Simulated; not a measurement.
# Review of an SCF result for Ni₂H

Ni₂H is taken in the coordinates of a database entry, unrelaxed (space group P3m1), 3 atoms in the cell. Forces or pressure are large there, so the entry is far from the computed equilibrium and may be faulty or of a sample under other conditions. Source: COD entry 1530159, which need not be the ambient phase.

Method: development build ahead of 0.2.0, DFT, LDA, PAW, plane waves, scalar-relativistic.

```yaml
crystal:
  lattice:
    - [2.66000105, 0.0, 0.0]
    - [-1.33000053, 2.30362848, 0.0]
    - [0.0, 0.0, 4.33]
  atoms:
    - { symbol: Ni, position: [0.66666667, 0.33333333, 0.803], spin: 2.0 }
    - { symbol: Ni, position: [0.33333333, 0.66666667, 0.254], spin: -2.0 }
    - { symbol: H, position: [0.0, 0.0, 0.027] }
magnetization:
  spin_polarized: true
hamiltonian:
  xc: lda
  pseudopotentials: { kind: paw }
basis:
  ecutwfc: 420
kpoints:
  mp_grid: { grid: [12, 12, 6] }
scf:
  occupations: { method: gaussian, width: 0.1 }
  lower_state_search: "off"
output:
  forces: true
  stress: true
```

It took 15 s on 2 threads of Arm Neoverse V2, with other jobs on the host, peak memory 0.39 GiB.

The end of the output:

```
SCF converged after 26 iterations
Magnetization: -0.0000 μB (18.5000 up, 18.5000 down)
Absolute magnetization: 0.0000 μB (∫|ρ↑−ρ↓|, with the PAW one-centre terms)
Spin contamination: 0.0000 ħ² per cell (⟨S²⟩ above its minimum at these occupations)
Per-site moments (μB) at R_I (Å): [(-4.0733e-6, 0.7492), (6.5598e-7, 0.7521), (3.3957e-8, 0.7492)]
Free energy (F): -11561.974622 eV
Harris-Foulkes:  -11561.974622 eV  (|F-HF|=2.00e-11)
Internal energy: -11561.948214 eV  (E = F + TS)
E sigma→0 (E₀):  -11561.961418 eV
Entropy (-TS):   -0.026407 eV (-8.802 meV/atom)
Fermi energy:    14.398176 eV
--- Forces (eV/Å), atoms counted from 1 ---
  atom   1  Ni    -0.00000000    -0.00000000    -1.11712626
  atom   2  Ni    -0.00000000     0.00000000     1.10891039
  atom   3  H      0.00000000    -0.00000000     0.00821467
--- Stress (GPa, compression-positive) ---
      -23.104423       0.000000      -0.000000
        0.000000     -23.104423      -0.000000
       -0.000000       0.000000     -20.959149
  P = ⅓ Tr σ = -22.3893 GPa (-223.893 kbar)
```

A small moment in a metal is sensitive to the mesh and the smearing.

Site moments are taken inside atomic spheres and don't add up to the total.

Problem. Has the SCF ended in the lowest solution? If not, by how much is it too high?

Solution. No. A state 2.1 meV/atom (0.006 eV per cell) lower exists in this cell: ferromagnetic, site moments Ni1 0.24, Ni2 0.25 μB, total 0.50 μB per cell, no gap on the k-mesh. It was reached from: parallel moments, default search for lower states [Ni1 2.00, Ni2 2.00 μB]; the moments in brackets, symmetry off, default search [Ni1 2.00, Ni2 2.00 μB]. Signs that this run gave and the runs to the lower state didn't: a negative reading of the dielectric operator (it may be a saddle point). States within about 5 meV/atom are too close for this mesh, smearing and search to settle their order. The order of the states may change once the cell relaxes. Orders that need a larger cell or non-collinear spins weren't tried.
